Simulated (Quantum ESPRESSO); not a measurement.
Runs of Quantum ESPRESSO 7.5 on TePt. Symmetry: R-3m, No. 166, trigonal system. The conventional cell has a = 3.963 Å, b = 3.963 Å, c = 19.983 Å, α = 90.00°, β = 90.00°, γ = 120.00°. Pt (site symmetry 3m) has 3 Te at 2.59 Å and 3 Pt at 2.72 Å as nearest neighbours. Te (site symmetry 3m) is surrounded by 3 Pt at 2.59 Å. 

```csv
task,level,potentials or basis,cell,k mesh,cutoff (eV),mesh quality,gap on the mesh (eV),pressure (GPa),V0 of scaled cells (Å³/atom),B0 (GPa),largest force (eV/Å)
equation of state,PBEsol,GBRV 1.5 PBEsol,as given,8 × 8 × 8,612,not flagged,-,-,22.83,(a),-
equation of state,PBE,PseudoDojo 0.4.1 SR PBE standard,as given,4 × 4 × 4,1143,coarse,-,-,23.66,114,-
band structure,PBEsol,GBRV 1.5 PBEsol,as given,8 × 8 × 8,612,not flagged,none,0.8,-,-,0.44
single point,PBEsol,GBRV 1.5 PBEsol,as given,8 × 8 × 8,612,not flagged,none,0.8,-,-,0.44
single point,PBEsol,GBRV 1.5 PBEsol,"atoms moved at random, drawn with an rms of 0.05 Å",8 × 8 × 8,612,not flagged,none,2.0,-,-,1.19
```

Alike in all rows: no spin polarisation; smearing fermi-dirac 0.05 eV.

**Question.** Estimate the missing entries.

**Answer.** (a) 132.

Caveats: some runs use coarse meshes; the cell was scaled at fixed shape and fractional positions, which overstates the stiffness of a crystal with free parameters, most of all of layers and chains (some runs); spin-orbit coupling is left out, which moves the levels of the heavy elements (some runs).

A k mesh can miss the band edges, and the runs leave out spin-orbit coupling on Pt, Te.

A gap of «none» marks a metal or a gap under the smearing width.

Wall-clock times with 4 atoms in the input: PBEsol band structure, 4 min on 2 MPI ranks; PBEsol single point (2 runs), 2.9 to 8.7 min each on 2 MPI ranks; PBEsol equation of state, 15 min on 2 MPI ranks; PBE equation of state, 16 min on one thread. They ran on various AMD EPYC and Arm Neoverse processors. Launch command of the longest: `OMP_NUM_THREADS=1 pw.x -in pw.in > pw.out`. This isn't a like-for-like benchmark. The hosts were shared, so the times are rough.
